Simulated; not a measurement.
**Stress against strain in ZrRh**

```xyz
2
Lattice="3.2950 0.0000 0.0000 0.0000 3.2950 0.0000 0.0000 0.0000 3.2950" Properties=species:S:1:pos:R:3 pbc="T T T"
Zr    1.6475    1.6475    1.6475
Rh    0.0000    0.0000    0.0000
```

Atom numbers follow the list: Zr1, Rh2.

The cell comes from COD entry 1523579, which wasn't checked; take it as a given geometry.

Spin polarisation is left out, and whether a magnetic state lies lower isn't shown here.

Computed with DFT, PBEsol, all-electron LAPW, scalar-relativistic.

Sampling and basis: a Γ-centred 11×11×11 k mesh, Fermi–Dirac smearing of 0.05 eV, basis error target 1 meV/atom, no spin polarisation.

The strain is applied along the Cartesian axes of the cell as listed (the other components stay zero). Fractional coordinates are held (clamped ions).

σ is the change of stress from the unstrained cell, whose pressure is -6.11 GPa (positive in compression); in σ tension is positive, so slopes are stress–strain coefficients at that pressure. In a metal the k mesh adds noise.

Only quantities that a quadratic follows smoothly over the whole series are listed; rougher ones are left out.

```
    εzz  σzz (GPa)  σxx (GPa)
-0.0200      -2.93      -3.30
-0.0100      -1.55      -1.57
 0.0000       0.00       0.00
 0.0200       3.39       2.73
```

(1) Fit the series and read off the stiffness at zero strain.

(2) One run, at εzz = 0.0100, is withheld. Predict its row.

## Answers

(1) Least-squares fits y = p0 + p1 x + p2 x² to the rows give σzz (GPa): p1 = 158, p2 = 600; σxx (GPa): p1 = 151, p2 = -720. So C11 = 158 GPa and C12 = 151 GPa, which gives B = (C11 + 2 C12)/3 = 153 GPa.

(2) The fits give 1.63, 1.44; the run gave 1.65, 1.43.

Timing: 5 timed runs behind this (inputs of 2 atoms) needed 41 to 48 s of wall time each (median 48 s), on one thread of Arm Neoverse V1. Launch command: `dft run input.yaml --threads 1 --pin off --max-ram 3072MiB --backend cpu --events-out ev --progress --plain --runs-dir out`. The hosts were shared with other jobs. The program was a development build.
